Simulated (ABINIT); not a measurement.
Crystal: HgS.

```xyz
2
Lattice="0.0000 2.7908 2.7908 2.7908 0.0000 2.7908 2.7908 2.7908 0.0000" Properties=species:S:1:pos:R:3 pbc="T T T"
Hg    0.0000    0.0000    0.0000
S     2.7908    2.7908    2.7908
```

Measurements of this composition are mostly on another form, of space group No. 152.

Base run:

```yaml
Program: ABINIT 10.8.3 (patched build)
Functional: rPW86PBE
Potentials_or_basis: JTH PAW PBE v2.0
Cutoff: 544 eV
k_mesh: 8 × 8 × 8
Occupations: fermi-dirac, width 0.05 eV
Spin: no spin polarisation
```

Its results: band gap on the k mesh none (metal or under the smearing width); pressure 4.2 GPa.

Task: After a change of settings the same cell gave: band gap on the k mesh none (metal or under the smearing width); pressure 1.2 GPa. Which change was it?
A. functional from rPW86PBE to PBEsol; k mesh from 8 × 8 × 8 to 6 × 6 × 6
B. functional from rPW86PBE to revPBE
C. spin from no spin polarisation to spin-orbit coupling, no magnetisation
D. functional from rPW86PBE to SOGGA

Result: B.

Caveats: the PAW data sets were made with another functional, which shifts forces and pressure a little; spin-orbit coupling is left out, which moves the levels of the heavy elements.

Run times: 9 timed runs behind this (inputs of 2 atoms) took 23 s to 8.3 min of wall time each (median 81 s), on one thread of Arm Neoverse V2. Of these: PBEsol single point, 23 s; rPW86PBE band structure, 75 s; PBEsol band structure, 81 s; revPBE band structure with spin-orbit coupling, 7.9 min. This isn't a like-for-like benchmark. The hosts were shared with other jobs, which can slow a run.
